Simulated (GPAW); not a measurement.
# CdSe (Cadmoselite) (P6_3mc) in GPAW: further runs

The runs below take CdSe (Cadmoselite) through relaxation of cell and atoms, with PBEsol, PBEsol+D3.

All numbers are computed with GPAW 26.7.0; they aren't measurements. Logs are shortened: lines on timing, memory, paths and dates and some standing lists are left out, and cuts for length are marked. The log counts tension as positive stress, the text compression.

## 1. Starting point

The structure is hexagonal, space group P6_3mc (No. 186). Conventional cell: a = 4.300 Å, b = 4.300 Å, c = 7.020 Å, α = 90.00°, β = 90.00°, γ = 120.00°. Cd (site symmetry 3m) is surrounded by 4 Se at 2.61 to 2.70 Å. Se (site symmetry 3m) is surrounded by 4 Cd at 2.61 to 2.70 Å.

## 2. Relaxation of cell and atoms, PBEsol

The input, run.py:

```python
from ase import Atoms
from ase.filters import FrechetCellFilter
from ase.io import write
from ase.optimize import BFGS
from gpaw import GPAW, PW, setup_paths

setup_paths.insert(0, '.')

atoms = Atoms(['Cd', 'Cd', 'Se', 'Se'],
              cell=[[4.3, 0.0, 0.0],
                    [-2.15, 3.7239092363, 0.0],
                    [0.0, 0.0, 7.02]],
              scaled_positions=[[0.6666666667, 0.3333333333, 0.5],
                                [0.3333333333, 0.6666666667, 0.0],
                                [0.6666666667, 0.3333333333, 0.885],
                                [0.3333333333, 0.6666666667, 0.385]],
              pbc=True)

calc = GPAW(mode=PW(600),
            xc='PBEsol',
            kpts={'size': (5, 5, 3), 'gamma': True},
            occupations={'name': 'fermi-dirac', 'width': 0.05},
            nbands=31,
            convergence={'density': 1e-05, 'forces': 0.0001},
            maxiter=150,
            txt='gpaw.txt')
atoms.calc = calc
opt = BFGS(FrechetCellFilter(atoms), trajectory='relax.traj', logfile='-')
done = opt.run(fmax=0.02, steps=60)
calc.write('gs.gpw')
write('result.traj', atoms)
print('Converged:', done)
print('Cell:', atoms.cell.cellpar().round(4))
print('Volume:', round(atoms.get_volume(), 4))
print(atoms.get_scaled_positions().round(5))
```

Potentials or basis: PAW data sets generated in the run's folder for this functional, pw.

Started as:

```
$ gpaw-setup -f PBEsol Cd Se
$ OMP_NUM_THREADS=1 python run.py
```

gpaw.txt:

```text
__  _  _
 | _ |_)|_||  |
 |__||  | ||/\| - 26.7.0

Input parameters:
  mode=PW(ecut=600.0),
  convergence={'density': 1e-05, 'forces': 0.0001},
  kpts=MonkhorstPack(size=(5, 5, 3), gamma=True),
  maxiter=150,
  nbands=31,
  occupations=Occupations(name='fermi-dirac', width=0.05),
  xc=XC(name='PBEsol')

Diagonalizing LCAO Hamiltonian
Converting LCAO to pw mode

            Se

        Se  Cd

        Cd

Atoms  # Å, Bohr magnetons
|   | symbol |         x |        y |        z |    initial magnetic moments |
|---|--------|-----------|----------|----------|-----------------------------|
| 0 |     Cd |  2.150000 | 1.241303 | 3.510000 | ( 0.0000,  0.0000,  0.0000) |
| 1 |     Cd | -0.000000 | 2.482606 | 0.000000 | ( 0.0000,  0.0000,  0.0000) |
| 2 |     Se |  2.150000 | 1.241303 | 6.212700 | ( 0.0000,  0.0000,  0.0000) |
| 3 |     Se | -0.000000 | 2.482606 | 2.702700 | ( 0.0000,  0.0000,  0.0000) |

Unit cell  # Å
| periodic |         x |        y |        z |  lengths |     angles |
|----------|-----------|----------|----------|----------|------------|
|      yes |  4.300000 | 0.000000 | 0.000000 | 4.300000 |  90.000000 |
|      yes | -2.150000 | 3.723909 | 0.000000 | 4.300000 |  90.000000 |
|      yes |  0.000000 | 0.000000 | 7.020000 | 7.020000 | 120.000000 |

Number of symmetries: 6
Symmetry operations  # r_c * U_cc + t_c -> r_c
|   | kind |            matrix            |
|---|------|------------------------------|
| 0 |  σ   |  1, 1, 0,  0,-1, 0,  0, 0, 1 |
| 1 |  E   |  1, 0, 0,  0, 1, 0,  0, 0, 1 |
| 2 |  C3  |  0, 1, 0, -1,-1, 0,  0, 0, 1 |
| 3 |  σ   |  0,-1, 0, -1, 0, 0,  0, 0, 1 |
| 4 |  σ   | -1, 0, 0,  1, 1, 0,  0, 0, 1 |
| 5 |  C3  | -1,-1, 0,  1, 0, 0,  0, 0, 1 |
[... 191 lines left out ...]
Gap: 0.569 eV
Transition (v -> c):
  (s=0, k=0, n=17, [0.00, 0.00, 0.00]) -> (s=0, k=0, n=18, [0.00, 0.00, 0.00])
No difference between direct/indirect transitions

Stress tensor  # eV/Ang^3
|         x |         y |        z |
|-----------|-----------|----------|
| -0.003907 |  0.000000 | 0.000000 |
|  0.000000 | -0.003907 | 0.000000 |
|  0.000000 |  0.000000 | 0.007773 |

Forces  # eV/Ang
|        x |       y |        z |
|----------|---------|----------|
|  0.00000 | 0.00000 |  0.26884 |  # Cd   0
|  0.00000 | 0.00000 |  0.26903 |  # Cd   1
| -0.00000 | 0.00000 | -0.26896 |  # Se   2
| -0.00000 | 0.00000 | -0.26897 |  # Se   3

Interpolating wave functions to new cell

            Se

        Se  Cd

        Cd

Atoms  # Å, Bohr magnetons
|   | symbol |         x |        y |        z |    initial magnetic moments |
|---|--------|-----------|----------|----------|-----------------------------|
| 0 |     Cd |  2.150843 | 1.241790 | 3.511100 | ( 0.0000,  0.0000,  0.0000) |
| 1 |     Cd | -0.000000 | 2.483580 | 0.003840 | ( 0.0000,  0.0000,  0.0000) |
| 2 |     Se |  2.150843 | 1.241790 | 6.204016 | ( 0.0000,  0.0000,  0.0000) |
[... 468 lines left out ...]

Forces  # eV/Ang
|        x |        y |        z |
|----------|----------|----------|
| -0.00000 | -0.00000 | -0.02727 |  # Cd   0
| -0.00000 |  0.00000 | -0.02725 |  # Cd   1
|  0.00000 | -0.00000 |  0.02727 |  # Se   2
| -0.00000 |  0.00000 |  0.02727 |  # Se   3
[... 226 lines left out ...]
Gap: 0.547 eV
Transition (v -> c):
  (s=0, k=0, n=17, [0.00, 0.00, 0.00]) -> (s=0, k=0, n=18, [0.00, 0.00, 0.00])
No difference between direct/indirect transitions

Stress tensor  # eV/Ang^3
|         x |        y |         z |
|-----------|----------|-----------|
|  0.000892 | 0.000000 | -0.000000 |
| -0.000000 | 0.000892 |  0.000000 |
| -0.000000 | 0.000000 | -0.000379 |

Forces  # eV/Ang
|        x |       y |        z |
|----------|---------|----------|
|  0.00000 | 0.00000 |  0.01172 |  # Cd   0
| -0.00000 | 0.00000 |  0.01172 |  # Cd   1
|  0.00000 | 0.00000 | -0.01173 |  # Se   2
|  0.00000 | 0.00000 | -0.01173 |  # Se   3
[... 253 lines left out ...]
Atoms  # Å, Bohr magnetons
|   | symbol |         x |        y |        z |    initial magnetic moments |
|---|--------|-----------|----------|----------|-----------------------------|
| 0 |     Cd |  2.152530 | 1.242764 | 3.522461 | ( 0.0000,  0.0000,  0.0000) |
| 1 |     Cd | -0.000000 | 2.485527 | 0.029093 | ( 0.0000,  0.0000,  0.0000) |
| 2 |     Se |  2.152530 | 1.242764 | 6.154147 | ( 0.0000,  0.0000,  0.0000) |
| 3 |     Se | -0.000000 | 2.485527 | 2.660782 | ( 0.0000,  0.0000,  0.0000) |

Unit cell  # Å
| periodic |         x |        y |         z |  lengths |     angles |
|----------|-----------|----------|-----------|----------|------------|
|      yes |  4.305059 | 0.000000 | -0.000000 | 4.305059 |  90.000000 |
|      yes | -2.152530 | 3.728291 | -0.000000 | 4.305059 |  90.000000 |
|      yes |  0.000000 | 0.000000 |  6.986733 | 6.986733 | 120.000000 |

Number of symmetries: 6
Symmetry operations  # r_c * U_cc + t_c -> r_c
|   | kind |            matrix            |
|---|------|------------------------------|
| 0 |  σ   |  1, 1, 0,  0,-1, 0,  0, 0, 1 |
| 1 |  E   |  1, 0, 0,  0, 1, 0,  0, 0, 1 |
| 2 |  C3  |  0, 1, 0, -1,-1, 0,  0, 0, 1 |
| 3 |  σ   |  0,-1, 0, -1, 0, 0,  0, 0, 1 |
| 4 |  σ   | -1, 0, 0,  1, 1, 0,  0, 0, 1 |
| 5 |  C3  | -1,-1, 0,  1, 0, 0,  0, 0, 1 |
[... 191 lines left out ...]
Gap: 0.546 eV
Transition (v -> c):
  (s=0, k=0, n=17, [0.00, 0.00, 0.00]) -> (s=0, k=0, n=18, [0.00, 0.00, 0.00])
No difference between direct/indirect transitions

Stress tensor  # eV/Ang^3
|        x |        y |         z |
|----------|----------|-----------|
| 0.000321 | 0.000000 |  0.000000 |
| 0.000000 | 0.000321 |  0.000000 |
| 0.000000 | 0.000000 | -0.001157 |

Forces  # eV/Ang
|        x |       y |        z |
|----------|---------|----------|
|  0.00000 | 0.00000 | -0.00454 |  # Cd   0
| -0.00000 | 0.00000 | -0.00452 |  # Cd   1
|  0.00000 | 0.00000 |  0.00442 |  # Se   2
|  0.00000 | 0.00000 |  0.00440 |  # Se   3
[... 231 lines left out ...]
Stress tensor  # eV/Ang^3
|         x |         y |         z |
|-----------|-----------|-----------|
| -0.000111 |  0.000000 |  0.000000 |
|  0.000000 | -0.000111 |  0.000000 |
|  0.000000 |  0.000000 | -0.001200 |

Forces  # eV/Ang
|       x |       y |        z |
|---------|---------|----------|
| 0.00000 | 0.00000 | -0.00314 |  # Cd   0
| 0.00000 | 0.00000 | -0.00315 |  # Cd   1
| 0.00000 | 0.00000 |  0.00307 |  # Se   2
| 0.00000 | 0.00000 |  0.00308 |  # Se   3

Interpolating wave functions to new cell
[... 227 lines left out ...]
Stress tensor  # eV/Ang^3
|         x |         y |         z |
|-----------|-----------|-----------|
| -0.000400 |  0.000000 |  0.000000 |
| -0.000000 | -0.000400 | -0.000000 |
|  0.000000 | -0.000000 | -0.001005 |

Forces  # eV/Ang
|       x |       y |        z |
|---------|---------|----------|
| 0.00000 | 0.00000 |  0.00212 |  # Cd   0
| 0.00000 | 0.00000 |  0.00209 |  # Cd   1
| 0.00000 | 0.00000 | -0.00219 |  # Se   2
| 0.00000 | 0.00000 | -0.00215 |  # Se   3

Interpolating wave functions to new cell
[... 477 lines left out ...]
Forces  # eV/Ang
|        x |        y |        z |
|----------|----------|----------|
|  0.00000 |  0.00000 |  0.00865 |  # Cd   0
| -0.00000 |  0.00000 |  0.00867 |  # Cd   1
|  0.00000 | -0.00000 | -0.00886 |  # Se   2
| -0.00000 |  0.00000 | -0.00888 |  # Se   3

# Writing to gs.gpw (mode='')
```

stdout:

```text
Step          Energy          fmax
BFGS:    0      -12.716699        0.269035
BFGS:    1      -12.721522        0.235055
BFGS:    2      -12.734811        0.046194
BFGS:    3      -12.735108        0.025067
BFGS:    4      -12.735134        0.024506
BFGS:    5      -12.735333        0.032451
BFGS:    6      -12.735398        0.033616
BFGS:    7      -12.735430        0.028128
BFGS:    8      -12.735456        0.021834
BFGS:    9      -12.735507        0.013315
Converged: True
Cell: [  4.2984   4.2984   7.0027  90.      90.     120.    ]
Volume: 112.0503
[[0.66667 0.33333 0.50438]
 [0.33333 0.66667 0.00438]
 [0.66667 0.33333 0.88061]
 [0.33333 0.66667 0.38061]]
```

Run time: 2.1 min. Hardware: 1 thread of Intel Xeon 6975P-C (Granite Rapids), shared host; peak memory 0.26 GiB.

Results:

```
Free energy                            : -12.7355 eV
Relaxed volume                         : 28.01 Å³/atom
Relaxed cell                           : a = 4.298 Å, b = 4.298 Å, c = 7.003 Å, α = 90.00°, β = 90.00°, γ = 120.00°
Space group after relaxing (to 0.05 Å) : P6_3mc (No. 186)
Energy gained by relaxing              : 4.7 meV/atom
Ionic steps                            : 10
Pressure after relaxing                : 0.1 GPa
Largest force after relaxing           : 0.009 eV/Å
Band gap on the k mesh                 : 0.54 eV, direct
```

Forces in eV/Å, atoms in the order of the input:
```
Cd   0.000  0.000  0.009
Cd   0.000  0.000  0.009
Se   0.000  0.000 -0.009
Se   0.000  0.000 -0.009
```

Step by step:
```csv
step,energy change (eV),largest force (eV/Å),pressure (GPa),volume (Å³)
1,0.0000,0.2690,0.00,112.41
2,-0.0048,0.2352,-0.02,112.41
3,-0.0181,0.0273,-0.08,112.37
4,-0.0184,0.0117,-0.08,112.36
5,-0.0184,0.0093,-0.07,112.34
6,-0.0186,0.0045,0.03,112.14
7,-0.0187,0.0031,0.08,112.04
8,-0.0187,0.0022,0.10,111.99
9,-0.0187,0.0056,0.09,112.00
10,-0.0188,0.0089,0.07,112.05
```

Final structure:
```
CELL_PARAMETERS angstrom
4.29842 0.00000 0.00000
-2.14921 3.72254 0.00000
0.00000 0.00000 7.00268
ATOMIC_POSITIONS crystal
Cd 0.66667 0.33333 0.50438
Cd 0.33333 0.66667 0.00438
Se 0.66667 0.33333 0.88061
Se 0.33333 0.66667 0.38061
```

Caveat: the real-space grid changes only in steps as the cell moves. PBEsol gaps usually lie below the measured ones, often by a third to a half.

## 3. Relaxation of cell and atoms, PBEsol+D3

Changes to run.py since step 2:

```diff
@@ -1,2 +1,3 @@
 from ase import Atoms
+from ase.calculators.mixing import SumCalculator
 from ase.filters import FrechetCellFilter
@@ -4,2 +5,3 @@
 from ase.optimize import BFGS
+from dftd3.ase import DFTD3
 from gpaw import GPAW, PW, setup_paths
@@ -26,3 +28,3 @@
             txt='gpaw.txt')
-atoms.calc = calc
+atoms.calc = SumCalculator([calc, DFTD3(method='pbesol', damping='d3zero')])
 opt = BFGS(FrechetCellFilter(atoms), trajectory='relax.traj', logfile='-')
```

Potentials or basis: PAW data sets generated in the run's folder for this functional, pw.

Started as:

```
$ gpaw-setup -f PBEsol Cd Se
$ OMP_NUM_THREADS=1 python run.py
```

gpaw.txt:

```text
__  _  _
 | _ |_)|_||  |
 |__||  | ||/\| - 26.7.0

Input parameters:
  mode=PW(ecut=600.0),
  convergence={'density': 1e-05, 'forces': 0.0001},
  kpts=MonkhorstPack(size=(5, 5, 3), gamma=True),
  maxiter=150,
  nbands=31,
  occupations=Occupations(name='fermi-dirac', width=0.05),
  xc=XC(name='PBEsol')

Diagonalizing LCAO Hamiltonian
Converting LCAO to pw mode

            Se

        Se  Cd

        Cd

Atoms  # Å, Bohr magnetons
|   | symbol |         x |        y |        z |    initial magnetic moments |
|---|--------|-----------|----------|----------|-----------------------------|
| 0 |     Cd |  2.150000 | 1.241303 | 3.510000 | ( 0.0000,  0.0000,  0.0000) |
| 1 |     Cd | -0.000000 | 2.482606 | 0.000000 | ( 0.0000,  0.0000,  0.0000) |
| 2 |     Se |  2.150000 | 1.241303 | 6.212700 | ( 0.0000,  0.0000,  0.0000) |
| 3 |     Se | -0.000000 | 2.482606 | 2.702700 | ( 0.0000,  0.0000,  0.0000) |
[... 241 lines left out ...]
| 1 |     Cd | -0.000000 | 2.480875 | 0.003595 | ( 0.0000,  0.0000,  0.0000) |
| 2 |     Se |  2.148501 | 1.240437 | 6.196992 | ( 0.0000,  0.0000,  0.0000) |
| 3 |     Se | -0.000000 | 2.480875 | 2.693836 | ( 0.0000,  0.0000,  0.0000) |
[... 210 lines left out ...]
Gap: 0.572 eV
Transition (v -> c):
  (s=0, k=0, n=17, [0.00, 0.00, 0.00]) -> (s=0, k=0, n=18, [0.00, 0.00, 0.00])
No difference between direct/indirect transitions

Stress tensor  # eV/Ang^3
|         x |         y |        z |
|-----------|-----------|----------|
| -0.004338 | -0.000000 | 0.000000 |
| -0.000000 | -0.004338 | 0.000000 |
|  0.000000 |  0.000000 | 0.005825 |

Forces  # eV/Ang
|        x |        y |        z |
|----------|----------|----------|
|  0.00000 | -0.00000 |  0.23945 |  # Cd   0
| -0.00000 |  0.00000 |  0.23942 |  # Cd   1
| -0.00000 | -0.00000 | -0.23951 |  # Se   2
| -0.00000 |  0.00000 | -0.23952 |  # Se   3
[... 479 lines left out ...]
Stress tensor  # eV/Ang^3
|         x |         y |         z |
|-----------|-----------|-----------|
| -0.008055 | -0.000000 | -0.000000 |
| -0.000000 | -0.008055 |  0.000000 |
| -0.000000 | -0.000000 | -0.010945 |

Forces  # eV/Ang
|       x |        y |        z |
|---------|----------|----------|
| 0.00000 |  0.00000 | -0.01340 |  # Cd   0
| 0.00000 | -0.00000 | -0.01340 |  # Cd   1
| 0.00000 |  0.00000 |  0.01339 |  # Se   2
| 0.00000 | -0.00000 |  0.01341 |  # Se   3

Interpolating wave functions to new cell
[... 724 lines left out ...]
Forces  # eV/Ang
|        x |        y |        z |
|----------|----------|----------|
|  0.00000 |  0.00000 |  0.00966 |  # Cd   0
| -0.00000 | -0.00000 |  0.00966 |  # Cd   1
| -0.00000 |  0.00000 | -0.00959 |  # Se   2
| -0.00000 | -0.00000 | -0.00958 |  # Se   3

# Writing to gs.gpw (mode='')
```

Run time: 93 s. Hardware: 1 thread of Intel Xeon 6975P-C (Granite Rapids), shared host; peak memory 0.25 GiB.

Results:

```yaml
Free_energy: -13.6110 eV
Relaxed_volume: 27.12 Å³/atom
Relaxed_cell: a = 4.261 Å, b = 4.261 Å, c = 6.899 Å, α = 90.00°, β = 90.00°, γ = 120.00°
Space_group_after_relaxing_to_0.05_Å: P6_3mc (No. 186)
Energy_gained_by_relaxing: 10.2 meV/atom
Ionic_steps: 7
Pressure_after_relaxing: 0.0 GPa
Largest_force_after_relaxing: 0.004 eV/Å
Band_gap_on_the_k_mesh: 0.62 eV, direct
Dispersion_energy_per_atom: -0.224 eV
```

Forces in eV/Å, atoms in the order of the input:
```
Cd   0.000  0.000 -0.004
Cd   0.000  0.000 -0.004
Se   0.000  0.000  0.004
Se   0.000  0.000  0.004
```

The path:
| step | energy change (eV) | largest force (eV/Å) | pressure (GPa) | volume (Å³) |
| --- | --- | --- | --- | --- |
| 1 | 0.0000 | 0.2521 | -1.78 | 112.41 |
| 2 | -0.0085 | 0.2231 | -1.64 | 112.03 |
| 3 | -0.0369 | 0.1393 | -0.06 | 108.66 |
| 4 | -0.0395 | 0.0266 | -0.43 | 109.34 |
| 5 | -0.0398 | 0.0309 | -0.34 | 109.17 |
| 6 | -0.0406 | 0.0186 | -0.03 | 108.56 |
| 7 | -0.0407 | 0.0040 | 0.01 | 108.49 |

Final structure:
```cif
data_structure
_symmetry_space_group_name_H-M 'P 1'
_symmetry_Int_Tables_number 1
_cell_length_a 4.2611
_cell_length_b 4.2611
_cell_length_c 6.8991
_cell_angle_alpha 90.000
_cell_angle_beta 90.000
_cell_angle_gamma 120.000
_cell_volume 108.49
loop_
_atom_site_label
_atom_site_type_symbol
_atom_site_fract_x
_atom_site_fract_y
_atom_site_fract_z
_atom_site_occupancy
Cd1 Cd 0.66667 0.33333 0.50368 1
Cd2 Cd 0.33333 0.66667 0.00368 1
Se1 Se 0.66667 0.33333 0.88132 1
Se2 Se 0.33333 0.66667 0.38132 1
```

Caveat: the real-space grid changes only in steps as the cell moves. As with any semilocal functional, this PBEsol gap is likely too small.
